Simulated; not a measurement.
# EuMg2Bi2 (P-3m1): settings compared

The runs below take EuMg2Bi2 through relaxation of cell and atoms, with PBEsol+D4, RPBE+D3(BJ).

Program: an electronic-structure code. These are calculated values, not measurements. Logs are shortened: lines on timing, memory, paths and dates and some standing lists are left out, and cuts for length are marked.

**1. The structure**

It takes space group P-3m1 (No. 164, trigonal). Conventional cell: a = 4.772 Å, b = 4.772 Å, c = 7.837 Å, α = 90.00°, β = 90.00°, γ = 120.00°. Bi (site symmetry 3m) is surrounded by 4 Mg at 2.92 to 2.96 Å. Around Eu (site symmetry -3m) lie 6 Bi at 3.38 Å. Around Mg (site symmetry 3m) lie 4 Bi at 2.92 to 2.96 Å.

**2. Relaxation of cell and atoms, PBEsol+D4, collinear spin, ferromagnetic start**

Input file input.yaml:

```yaml
crystal:
  lattice:
    - [4.7716, 0.0, 0.0]
    - [-2.3858, 4.1323268167, 0.0]
    - [0.0, 0.0, 7.8365]
  atoms:
    - { symbol: Bi, position: [0.3333333333, 0.6666666667, 0.75008] }
    - { symbol: Bi, position: [0.6666666667, 0.3333333333, 0.24992] }
    - { symbol: Eu, position: [0.0, 0.0, 0.0], spin: 7.0 }
    - { symbol: Mg, position: [0.3333333333, 0.6666666667, 0.3724] }
    - { symbol: Mg, position: [0.6666666667, 0.3333333333, 0.6276] }
hamiltonian:
  xc: pbesol
  pseudopotentials: { kind: paw }
  dispersion: d4
magnetization:
  spin_polarized: true
kpoints:
  mp_grid: { grid: [7, 7, 4] }
scf:
  occupations: { method: fermi_dirac, width: 0.05 }
output:
  forces: true
  stress: true
relax:
  f_tol: 0.01
  max_steps: 40
  cell: { stress_tol: 0.05 }
```

Potentials or basis: built-in PAW.

Command:

```sh
$ dft run input.yaml --threads 2 --pin off --max-ram 5632MiB --backend cpu --events-out ev --progress --plain --runs-dir out
```

The log of the run:

```text
Warning: RAYON_NUM_THREADS=2 ignored (pool sized by the plan → 2); use --threads N
Engine: dft, x86_64-unknown-linux-gnu
Pseudopotentials: kind: paw
Pseudopotential: Bi, paw, valence charge 15, recommended cutoff 420 eV (normal), Bi.paw
Pseudopotential: Eu, paw, valence charge 17, recommended cutoff 420 eV (normal), Eu.paw
Pseudopotential: Mg, paw, valence charge 10, recommended cutoff 420 eV (normal), Mg.paw
Functional definition: PBEsol
  exchange = pbesol_x
  correlation = pbesol_c
Crystal: 5 atoms, lattice volume = 154.519 Å³
Basis set: ecut = 420 eV, 3009 PW (Γ), exchange–correlation on 64×64×108 points (8 copies of the dense FFT grid, shifted against one another)
Bands: 45, of which v1, the nominal top of the filled ones, is band 34 counted from 1 (33 counted from 0)
Symmetry: 12 space group operations
Space group: P-3m1 (ITA 164), of the structure as read, at distance tolerance 5.4e-5 Å
Magnetic group: BNS 164.85 (UNI 1315), of the structure as read, at distance tolerance 5.4e-5 Å
k-points: 28 of 196
Non-local potential: Bi, projectors of the file, l = 0: 2, l = 1: 2, l = 2: 2, l = 3: 2
Non-local potential: Eu, projectors of the file, l = 0: 3, l = 1: 2, l = 2: 2, l = 3: 3
Non-local potential: Mg, projectors of the file, l = 0: 3, l = 1: 2, l = 2: 1
PAW form: soft (Blöchl's): semilocal exchange-correlation on the pseudo side does not see the compensation charge
PAW frozen core: Bi, regenerated for the run's functional, and the local potential with it (the file was generated under x = pbe(κ = 0.804, μ = 0.2195149727645171), c = pbe(β = 0.06672455060314922))
PAW frozen core: Eu, regenerated for the run's functional, and the local potential with it (the file was generated under x = pbe(κ = 0.804, μ = 0.2195149727645171), c = pbe(β = 0.06672455060314922))
PAW frozen core: Mg, regenerated for the run's functional, and the local potential with it (the file was generated under x = pbe(κ = 0.804, μ = 0.2195149727645171), c = pbe(β = 0.06672455060314922))
PAW one-centre angular grid: Bi, 590 points (default); XC on 64 Gauss nodes
PAW one-centre angular grid: Eu, 590 points (default); XC on 64 Gauss nodes
PAW one-centre angular grid: Mg, 110 points (default); XC on 64 Gauss nodes
Initial density: superposition of atomic densities (chi_scale 0.1, normalization cell)
Starting moments: Σ|m| = 7 μB on 1 of 5 sites
Initial wavefunctions: pseudopotential atomic-orbital guess
Functional: x = pbesol(κ = 0.804, μ = 0.12345679012345678), c = pbesol(β = 0.046)
SCF iter   1: F=—  HF=-36975.462549 eV  |F-HF|=—  |Δ(HF+E_count)|=         —  Δρ=2.96e-2 (↑2.96e-2 ↓1.49e-2)  dr2=2.41e0  dr2_m=4.87e-1  M=6.945 μB ∫|m|=7.140 μB  β_m=0.30  ethr=3.10e-3  ⟨swp⟩=7.3  Hψ=10414  notcnv=0
Mixer restart at iter 1: flushing history
preconditioner: auto → Kerker (q_TF=auto, 2.374 Å⁻¹)  [metal: Δε(μ)=0.023 eV  Ē_g=6.439 eV  σ=0.050 eV  W_gap=0.11  n_scr=34 (ndim 8)  ℏωp=14.3 eV  f_vac=0.008  D(μ)=5.36/eV (n_scr^D=36)]
spin=Collinear: Kerker preconditioning applied to the charge; magnetization (m = ρ↑ − ρ↓) channel mixes plain (no charge-response kernel on spin).
SCF iter   2: F=—  HF=-36975.706738 eV  |F-HF|=—  |Δ(HF+E_count)|=   2.44e-1  Δρ=1.92e-2 (↑1.92e-2 ↓1.12e-2)  dr2=1.46e0  dr2_m=2.03e-1  M=6.940 μB ∫|m|=7.131 μB  β_m=0.53  ethr=3.10e-3  ⟨swp⟩=2.6  Hψ=3994  notcnv=0  defer=117
SCF iter   3: F=—  HF=-36976.056427 eV  |F-HF|=—  |Δ(HF+E_count)|=   3.50e-1  Δρ=1.15e-2 (↑1.15e-2 ↓4.21e-3)  dr2=5.69e-1  dr2_m=4.74e-2  M=6.980 μB ∫|m|=7.187 μB  β_m=0.59  ethr=2.17e-3  ⟨swp⟩=2.9  Hψ=3590  notcnv=0  defer=117
SCF iter   4: F=—  HF=-36976.291658 eV  |F-HF|=—  |Δ(HF+E_count)|=   2.35e-1  Δρ=2.88e-3 (↑2.66e-3 ↓2.88e-3)  dr2=8.12e-2  dr2_m=3.29e-3  M=6.996 μB ∫|m|=7.216 μB  β_m=0.80  ethr=8.49e-4  ⟨swp⟩=3.9  Hψ=5392  notcnv=0  defer=146
SCF iter   5: F=—  HF=-36976.293035 eV  |F-HF|=—  |Δ(HF+E_count)|=   1.38e-3  Δρ=9.04e-4 (↑9.04e-4 ↓7.18e-4)  dr2=9.32e-3  dr2_m=2.29e-4  M=6.996 μB ∫|m|=7.193 μB  β_m=0.90  ethr=1.21e-4  ⟨swp⟩=3.8  Hψ=5192  notcnv=0  defer=178
SCF iter   6: F=—  HF=-36976.291625 eV  |F-HF|=—  |Δ(HF+E_count)|=   1.41e-3  Δρ=7.39e-4 (↑7.39e-4 ↓2.93e-4)  dr2=1.57e-3  dr2_m=1.36e-4  M=6.995 μB ∫|m|=7.179 μB  β_m=0.95  ethr=1.39e-5  ⟨swp⟩=2.4  Hψ=4287  notcnv=0  defer=208
SCF iter   7: F=—  HF=-36976.292525 eV  |F-HF|=—  |Δ(HF+E_count)|=   8.99e-4  Δρ=2.26e-4 (↑2.26e-4 ↓1.25e-4)  dr2=3.02e-4  dr2_m=1.22e-5  M=6.995 μB ∫|m|=7.178 μB  β_m=0.97  ethr=2.34e-6  ⟨swp⟩=2.0  Hψ=4032  notcnv=0  defer=220
SCF iter   8: F=—  HF=-36976.292616 eV  |F-HF|=—  |Δ(HF+E_count)|=   9.09e-5  Δρ=6.60e-5 (↑6.60e-5 ↓5.22e-5)  dr2=5.38e-5  dr2_m=5.77e-7  M=6.995 μB ∫|m|=7.178 μB  β_m=0.99  ethr=4.51e-7  ⟨swp⟩=2.0  Hψ=3977  notcnv=0  defer=221
SCF iter   9: F=—  HF=-36976.296376 eV  |F-HF|=—  |Δ(HF+E_count)|=   3.76e-3  Δρ=2.36e-5 (↑2.36e-5 ↓2.25e-5)  dr2=7.93e-6  dr2_m=3.50e-8  M=6.995 μB ∫|m|=7.178 μB  β_m=0.99  ethr=8.03e-8  ⟨swp⟩=2.0  Hψ=3676  notcnv=0  defer=221
SCF iter  10: F=—  HF=-36976.296374 eV  |F-HF|=—  |Δ(HF+E_count)|=   1.54e-6  Δρ=2.61e-5 (↑2.61e-5 ↓7.09e-6)  dr2=1.71e-6  dr2_m=2.39e-7  M=6.995 μB ∫|m|=7.178 μB  β_m=1.00  ethr=1.18e-8  ⟨swp⟩=2.0  Hψ=4300  notcnv=0  defer=221
SCF iter  11: F=—  HF=-36976.296376 eV  |F-HF|=—  |Δ(HF+E_count)|=   2.24e-6  Δρ=4.15e-6 (↑4.15e-6 ↓2.07e-6)  dr2=1.23e-7  dr2_m=4.33e-9  M=6.995 μB ∫|m|=7.178 μB  β_m=0.99  ethr=2.56e-9  ⟨swp⟩=2.0  Hψ=3957  notcnv=0  defer=221
[... 50 lines left out ...]
SCF iter   6: F=—  HF=-36976.347939 eV  |F-HF|=—  |Δ(HF+E_count)|=   1.30e-8  Δρ=2.31e-6 (↑2.31e-6 ↓1.06e-6)  dr2=2.04e-8  dr2_m=1.12e-9  M=6.998 μB ∫|m|=7.171 μB  β_m=0.91  ethr=1.55e-10  ⟨swp⟩=2.0  Hψ=3966  notcnv=0
SCF iter   7: F=—  HF=-36976.347939 eV  |F-HF|=—  |Δ(HF+E_count)|=   6.65e-9  Δρ=1.09e-6 (↑1.09e-6 ↓4.21e-7)  dr2=4.41e-9  dr2_m=3.10e-10  M=6.998 μB ∫|m|=7.171 μB  β_m=0.88  ethr=3.05e-11  ⟨swp⟩=2.0  Hψ=4096  notcnv=0
SCF iter   8: F=-36976.347939 eV  HF=-36976.347939 eV  |F-HF|=9.39e-10  |Δ(HF+E_count)|=  2.40e-10  Δρ=4.83e-7 (↑4.83e-7 ↓1.78e-7)  dr2=1.08e-9  dr2_m=7.36e-11  M=6.998 μB ∫|m|=7.171 μB  ethr=6.58e-12  ⟨swp⟩=2.4  Hψ=8715  notcnv=0
SCF 4 converged in 8 iterations: F = -36976.347939 eV  dr2 = 1.08e-9
relax step   4: F+E_penalty+E_count = -36976.34793900 eV  Δ(F+E_penalty+E_count) = -1.331e-4 eV  max|allowed force component| = 1.780e-3 eV/Å  Δτ_max = 0.0045 Å  P = +0.000 GPa  Ω = 147.689 Å³  energy of the carried Pulay correction = +1.443e-3 eV  (8 SCF iters, dr2 threshold 1.66e-8 eV, accepted)
Initial wavefunctions: pseudopotential atomic-orbital guess (no wavefunctions were taken with the density)
iter 1 solved again at ethr=4.18e-7 eV; its pass at ethr=3.10e-3 eV (dr2=2.80e-4 eV) is discarded
SCF iter   1: F=—  HF=-36976.346477 eV  |F-HF|=—  |Δ(HF+E_count)|=         —  Δρ=4.36e-5 (↑4.36e-5 ↓2.96e-5)  dr2=2.16e-6  dr2_m=7.63e-7  M=6.998 μB ∫|m|=7.171 μB  β_m=0.65  ethr=4.18e-7  ⟨swp⟩=3.6  Hψ=17687  notcnv=0
preconditioner: auto → Kerker (q_TF=auto, 2.392 Å⁻¹)  [metal: Δε(μ)=0.022 eV  Ē_g=6.562 eV  σ=0.050 eV  W_gap=0.11  n_scr=34 (ndim 8)  ℏωp=14.7 eV  f_vac=0.023  D(μ)=1.17/eV (n_scr^D=2)]
spin=Collinear: Kerker preconditioning applied to the charge; magnetization (m = ρ↑ − ρ↓) channel mixes plain (no charge-response kernel on spin).
SCF iter   2: F=—  HF=-36976.346493 eV  |F-HF|=—  |Δ(HF+E_count)|=   1.65e-5  Δρ=2.81e-5 (↑2.81e-5 ↓1.15e-5)  dr2=1.27e-6  dr2_m=2.47e-7  M=6.998 μB ∫|m|=7.171 μB  β_m=0.65  ethr=3.22e-9  ⟨swp⟩=2.0  Hψ=4230  notcnv=0
SCF iter   3: F=—  HF=-36976.346493 eV  |F-HF|=—  |Δ(HF+E_count)|=   2.13e-7  Δρ=1.20e-5 (↑1.20e-5 ↓2.78e-6)  dr2=9.96e-8  dr2_m=6.12e-8  M=6.998 μB ∫|m|=7.171 μB  β_m=0.52  ethr=1.90e-9  ⟨swp⟩=2.1  Hψ=3812  notcnv=0
SCF iter   4: F=—  HF=-36976.346493 eV  |F-HF|=—  |Δ(HF+E_count)|=   7.55e-8  Δρ=2.07e-6 (↑2.07e-6 ↓2.01e-6)  dr2=1.63e-8  dr2_m=3.52e-9  M=6.998 μB ∫|m|=7.171 μB  β_m=0.76  ethr=1.49e-10  ⟨swp⟩=2.0  Hψ=3881  notcnv=0
SCF iter   5: F=—  HF=-36976.346493 eV  |F-HF|=—  |Δ(HF+E_count)|=   2.72e-8  Δρ=2.25e-6 (↑2.25e-6 ↓5.93e-7)  dr2=6.29e-9  dr2_m=1.52e-9  M=6.998 μB ∫|m|=7.171 μB  β_m=0.88  ethr=2.43e-11  ⟨swp⟩=2.0  Hψ=3700  notcnv=0
SCF iter   6: F=—  HF=-36976.346493 eV  |F-HF|=—  |Δ(HF+E_count)|=   1.78e-8  Δρ=1.60e-6 (↑1.60e-6 ↓2.10e-7)  dr2=4.43e-9  dr2_m=7.90e-10  M=6.998 μB ∫|m|=7.172 μB  β_m=0.94  ethr=9.39e-12  ⟨swp⟩=2.0  Hψ=3880  notcnv=0
SCF iter   7: F=—  HF=-36976.346493 eV  |F-HF|=—  |Δ(HF+E_count)|=   6.89e-9  Δρ=9.94e-7 (↑9.94e-7 ↓5.74e-8)  dr2=1.73e-9  dr2_m=3.35e-10  M=6.998 μB ∫|m|=7.171 μB  β_m=0.97  ethr=6.62e-12  ⟨swp⟩=2.0  Hψ=3944  notcnv=0
SCF iter   8: F=—  HF=-36976.346493 eV  |F-HF|=—  |Δ(HF+E_count)|=   2.28e-9  Δρ=1.52e-7 (↑1.52e-7 ↓4.34e-8)  dr2=5.83e-11  dr2_m=6.23e-12  M=6.998 μB ∫|m|=7.171 μB  β_m=0.98  ethr=2.58e-12  ⟨swp⟩=2.0  Hψ=3970  notcnv=0
SCF iter   9: F=—  HF=-36976.346493 eV  |F-HF|=—  |Δ(HF+E_count)|=  2.91e-11  Δρ=3.05e-8 (↑3.05e-8 ↓1.94e-8)  dr2=3.37e-12  dr2_m=3.22e-13  M=6.998 μB ∫|m|=7.171 μB  β_m=0.99  ethr=1.00e-12  ⟨swp⟩=1.8  Hψ=2737  notcnv=0
SCF iter  10: F=-36976.346493 eV  HF=-36976.346493 eV  |F-HF|=2.18e-11  |Δ(HF+E_count)|=    0.00e0  Δρ=6.71e-8 (↑6.71e-8 ↓6.87e-9)  dr2=8.43e-12  dr2_m=1.49e-12  M=6.998 μB ∫|m|=7.171 μB  ethr=1.00e-12  ⟨swp⟩=3.0  Hψ=7758  notcnv=0
SCF 5 converged in 10 iterations: F = -36976.346493 eV  dr2 = 8.43e-12
relax step   5: F+E_penalty+E_count = -36976.34649310 eV  Δ(F+E_penalty+E_count) = +1.446e-3 eV  max|allowed force component| = 1.865e-3 eV/Å  Δτ_max = 0.0000 Å  P = -0.001 GPa  Ω = 147.689 Å³  stress off target by 5.84e-3 GPa  SCF on the basis re-selected at this cell (its energy is not comparable with the rows above)  (10 SCF iters)
basis re-selected at this cell: Δ(F+E_penalty+E_count) = +1.446e-3 eV, ΔP = -0.001 GPa vs the last step (what re-selecting the basis moved, of the pressure what is left beyond the Pulay correction that the steps carried, after the strain that the cell walked since its last selection, with what the two solves' SCF thresholds leave and, on support functions, any second-order correction that the steps lacked; it is no measure of the basis error at this ecutwfc). This SCF's stress stands 5.84e-3 GPa from its target on what of the cell is left free (relax.cell.stress_tol is 5.00e-2 GPa) and its largest allowed force component is 1.86e-3 eV/Å (relax.f_tol is 1.00e-2 eV/Å): within both
SCF converged after 10 iterations
Magnetization: 6.9978 μB (36.9989 up, 30.0011 down)
Absolute magnetization: 7.1729 μB (∫|ρ↑−ρ↓|, with the PAW one-centre terms)
Spin contamination: 0.0209 ħ² per cell (⟨S²⟩ above its minimum at these occupations)
Per-site moments (μB) at R_I (Å): [(-0.02109149501586555, 1.1976639370068585), (-0.021091495015865946, 1.1976639370068585), (6.848174639523152, 1.358958608791841), (-0.002846117229542893, 1.1976639370068585), (-0.002846117229542584, 1.1976639370068585)]
Free energy (F): -36976.346493 eV
Harris-Foulkes:  -36976.346493 eV  (|F-HF|=2.18e-11)
Internal energy: -36976.333892 eV  (E = F + TS)
E sigma→0 (E₀):  -36976.340192 eV
Entropy (-TS):   -0.012602 eV (-2.520 meV/atom)
Fermi energy:    9.336508 eV
--- Per-component energies (eV) ---
  E_band       = -925.677417
  E_kinetic    = 1114.486197
  E_local      = -8525.460704  (includes V_loc(G=0)·N_el)
  E_nonlocal   = 1787.703926
  E_hartree    = 3058.640416
  E_xc         = -533.529544
  E_vxc        = -565.277663  (∫ρ·V_xc dr)
  E_paw        = -27871.246178  (= ΣΔE_a)
  E_vpaw       = -854.408914  (= ΣTr[D̂ρ^β])
  E_aug_tail   = -0.000941  (compensation charges beyond the density's cutoff)
  E_ewald      = -6006.938685
  E_disp       = -0.872439  (pairwise vdW)
  E_core_change = 0.884060  (= ΣΔE_core)
  E_smearing   = -0.012602  (= −TS)
  E_closure    = -0.000000  (closes the sum)
  Σ components = -36976.346493   (vs F -36976.346493, Δ=0.00e0)
--- Forces (eV/Å), atoms counted from 1 ---
  atom   1  Bi     0.00000000     0.00000000     0.00111916
  atom   2  Bi    -0.00000000    -0.00000000    -0.00111916
  atom   3  Eu     0.00000000    -0.00000000     0.00000000
  atom   4  Mg    -0.00000000     0.00000000    -0.00186452
  atom   5  Mg     0.00000000    -0.00000000     0.00186452
  max |Σ_I F_I| component: 2.17e-19 eV/Å
--- Stress (GPa, compression-positive) ---
        0.002088       0.000000       0.000000
        0.000000       0.002088      -0.000000
        0.000000       0.000000      -0.005841
  P = ⅓ Tr σ = -0.0006 GPa (-0.006 kbar)
--- Relaxed structure (4 steps of the walk, 4 accepted, 1 SCFs on fresh bases) ---
  F+E_penalty+E_count = -36976.34649310 eV   max|allowed force component| = 1.865e-3 eV/Å   (the final SCF, on the basis selected at the relaxed cell)
  cell:  # Å, volume = 147.6891 Å³
    - [4.740935819478577, 0.0, 1.1417025735339615e-34]
    - [-2.3704679097392884, 4.105770857380043, 6.650780035411214e-35]
    - [1.875042379389835e-34, 2.343802974237294e-34, 7.5873420315412154]
  atoms:
    - { symbol: Bi, position: [0.33333333333333326, 0.6666666666666665, 0.7583658942007502] }
    - { symbol: Bi, position: [0.6666666666666665, 0.33333333333333326, 0.24163410579924977] }
    - { symbol: Eu, position: [-7.66567217824014e-36, -8.932898801288492e-35, -3.541833167310523e-19] }
    - { symbol: Mg, position: [0.33333333333333326, 0.6666666666666665, 0.3692634151454498] }
    - { symbol: Mg, position: [0.6666666666666665, 0.33333333333333326, 0.6307365848545504] }
```

Wall time 49 s (2 threads of Intel Xeon Platinum 8488C (Sapphire Rapids), shared host); peak memory 0.71 GiB.

Results:

```yaml
Free_energy: -36976.3465 eV
Relaxed_volume: 29.54 Å³/atom
Relaxed_cell: a = 4.741 Å, b = 4.741 Å, c = 7.587 Å, α = 90.00°, β = 90.00°, γ = 120.00°
Space_group_after_relaxing_to_0.05_Å: P-3m1 (No. 164)
Energy_gained_by_relaxing: 10.0 meV/atom
Ionic_steps: 5
Pressure_after_relaxing: 0.0 GPa
Net_moment: 7.00 μB per cell
Absolute_moment: 7.17 μB per cell
Site_moments: Bi -0.02; Eu +6.85; Mg -0.00 μB
```

The path:
```tsv
step	energy change (eV)	largest force (eV/Å)	volume (Å³)
1	0.0000	0.2193	154.52
2	-0.0468	0.1286	147.71
3	-0.0514	0.0163	147.49
4	-0.0516	0.0018	147.69
5	-0.0501	0.0019	147.69
```

Final structure:
```cif
data_structure
_symmetry_space_group_name_H-M 'P 1'
_symmetry_Int_Tables_number 1
_cell_length_a 4.7409
_cell_length_b 4.7409
_cell_length_c 7.5873
_cell_angle_alpha 90.000
_cell_angle_beta 90.000
_cell_angle_gamma 120.000
_cell_volume 147.69
loop_
_atom_site_label
_atom_site_type_symbol
_atom_site_fract_x
_atom_site_fract_y
_atom_site_fract_z
_atom_site_occupancy
Bi1 Bi 0.33333 0.66667 0.75837 1
Bi2 Bi 0.66667 0.33333 0.24163 1
Eu1 Eu 0.00000 0.00000 0.00000 1
Mg1 Mg 0.33333 0.66667 0.36926 1
Mg2 Mg 0.66667 0.33333 0.63074 1
```

Caveat: the plane-wave basis is chosen anew once the cell has moved, so the energies of steps on either side of that aren't comparable; spin-orbit coupling is left out, which moves the levels of the heavy elements; without U or exact exchange the f levels are misplaced, which can close gaps and shift moments and volumes; the PAW data sets come from PBE, with cores solved anew for the run's functional, which leaves a small shift of forces and pressure. The state reached can hang on the start; a lower one may exist.

(Continued in part 2 of 2.)
